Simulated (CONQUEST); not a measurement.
The system is HfCo.

```
CELL_PARAMETERS angstrom
3.16400 0.00000 0.00000
0.00000 3.16400 0.00000
0.00000 0.00000 3.16400
ATOMIC_POSITIONS crystal
Hf 0.50000 0.50000 0.50000
Co 0.00000 0.00000 0.00000
```

| Property | Result |
| --- | --- |
| Program | CONQUEST 1.3 |
| Task | single point |
| Functional | PBE |
| Potentials or basis | PseudoDojo NC PBE, DZP, grid cutoff 150 Ha |
| k mesh | 8 × 8 × 8 |
| Occupations | fermi-dirac, width 0.05 eV |
| Spin | collinear spin, ferromagnetic start |
| Starting moments | [0.0, 2.0] μB |

On this cell: pressure 3.4 GPa; largest force zero by symmetry; net moment 0.93 μB per cell; site moments Hf -0.20; Co +1.12 μB; band gap on the k mesh none (metal or under the smearing width).

The same run follows on a disturbed copy (atoms moved at random, drawn with an rms of 0.05 Å):

```
Hf Co
1.0
     3.16400    0.00000    0.00000
     0.00000    3.16400    0.00000
     0.00000    0.00000    3.16400
Hf Co
1 1
Direct
  0.50470 0.49562 0.49781
  0.00876 0.00587 0.00015
```

**Question.** What changes?

**Answer.** The energy (extrapolated to zero smearing) moves by +2.1 meV/atom; pressure 3.1 GPa; largest force 0.217 eV/Å; net moment 0.92 μB per cell; site moments Hf -0.20; Co +1.12 μB; band gap on the k mesh none (metal or under the smearing width).

Forces in eV/Å, atoms in the order of the input:
```
Hf   0.075  0.183  0.042
Co  -0.081 -0.196 -0.043
```

Stress tensor (GPa, compression positive):
```
2.78 0.06 0.01
0.06 3.02 0.00
0.01 0.00 3.43
```

The forces don't sum to zero, so they hold noise of the program's grid.

Caveats: moments can come out somewhat high in this basis; the basis of atomic orbitals isn't converged, which shifts pressures, moduli and gaps.

Timing: of two timed runs behind this (PBE single point), the shorter took 3.5 min of wall time and the longer 4.2 min, on one thread of AMD EPYC 9B45 (Zen 5). Launch command: `OMP_NUM_THREADS=1 Conquest`. The hosts were shared with other jobs.
